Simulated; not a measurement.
**LiAg: stiffness from a series of strains**

```
CELL_PARAMETERS angstrom
3.16800 0.00000 0.00000
0.00000 3.16800 0.00000
0.00000 0.00000 3.16800
ATOMIC_POSITIONS crystal
Li 0.00000 0.00000 0.00000
Ag 0.50000 0.50000 0.50000
```

Atom numbers follow the list: Li1, Ag2.

Conventional cell: a = 3.168 Å, b = 3.168 Å, c = 3.168 Å, α = 90.00°, β = 90.00°, γ = 90.00°. Around Li (atom 1) lie 8 Ag at 2.74 Å. Ag (atom 2) has 8 Li at 2.74 Å as nearest neighbours.

The geometry is COD entry 9008815, unchecked; take it as a test cell.

Method: DFT, LDA, all-electron LAPW, scalar-relativistic.

Numerical set-up: a Γ-centred 13×13×13 k mesh, Fermi–Dirac smearing of 0.05 eV, basis error target 0.5 meV/atom, no spin polarisation.

The strain is applied along the Cartesian axes of the cell as listed (the other components stay zero). Fractional coordinates are held (clamped ions).

σ is the change of stress from the unstrained cell, whose pressure is -5.16 GPa (positive in compression); in σ tension is positive, so slopes are stress–strain coefficients at that pressure. In a metal the k mesh adds noise.

Only quantities that a quadratic follows smoothly over the whole series are listed; rougher ones are left out.

| εzz | σzz (GPa) | σxx (GPa) |
| --- | --- | --- |
| -0.0200 | -0.86 | -0.63 |
| 0.0000 | 0.00 | 0.00 |
| 0.0100 | 0.36 | 0.29 |
| 0.0200 | 0.68 | 0.56 |

**Question.** Fit the series and read off the stiffness at zero strain.

**Answer.** Least-squares fits y = p0 + p1 x + p2 x² to the rows give σzz (GPa): p1 = 38.5, p2 = -220; σxx (GPa): p1 = 29.8, p2 = -89. So C11 = 38 GPa and C12 = 30 GPa, which gives B = (C11 + 2 C12)/3 = 33 GPa.

**Question.** One run, at εzz = -0.0100, is withheld. Predict its row.

**Answer.** The fits give -0.41, -0.31; the run gave -0.41, -0.30.

Run times: 5 timed runs behind this (inputs of 2 atoms) needed 18 to 25 s of wall time each (median 24 s), on one thread of Arm Neoverse V2. Launch command: `dft run input.yaml --threads 1 --pin off --max-ram 3072MiB --backend cpu --events-out ev --progress --plain --runs-dir out`. The hosts were shared, and the program was a development build.
